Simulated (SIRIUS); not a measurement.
**CrB2: equation of state with PBEsol**

Crystal: CrB2.

```
Cr B
1.0
     2.97000    0.00000    0.00000
    -1.48500    2.57210    0.00000
     0.00000    0.00000    3.07000
Cr B
1 2
Direct
  0.00000 0.00000 0.00000
  0.66667 0.33333 0.50000
  0.33333 0.66667 0.50000
```

```
Program                                     : SIRIUS 7.12.0
Task                                        : equation of state
Functional                                  : PBEsol
Potentials or basis                         : PseudoDojo 0.4.1 PBEsol standard (scalar relativistic)
Cutoff                                      : 1280 eV
Density cutoff                              : 5121 eV
k mesh                                      : 10 × 10 × 9
Occupations                                 : fermi-dirac, width 0.05 eV
Spin                                        : collinear spin, ferromagnetic start
Starting moments                            : [3.0, 0.0, 0.0] μB
Libxc names                                 : ["XC_GGA_X_PBE_SOL", "XC_GGA_C_PBE_SOL"]
Radial cutoff for the potentials' integrals : 6.5 bohr
```

| Item | Value |
| --- | --- |
| Equilibrium volume | 7.52 Å³/atom |
| Bulk modulus at fixed shape and positions | 275 GPa |
| Pressure derivative of the bulk modulus | 6.2 (rough: it moves with the points fitted) |

Energy against volume, from the lowest point:
```csv
volume (Å³/atom),energy (meV/atom)
7.348,3.37
7.505,0.00
7.661,2.07
7.817,9.07
7.974,20.49
8.130,35.21
8.286,53.10
```

All runs of the series together: 9.9 min on 4 threads of Intel(R) Xeon(R) Platinum 8259CL CPU @ 2.50GHz (Skylake/Cascade Lake) (shared host).

Caveat: the cell was scaled at fixed shape and fractional positions, which overstates the stiffness of a crystal with free parameters, most of all of layers and chains.
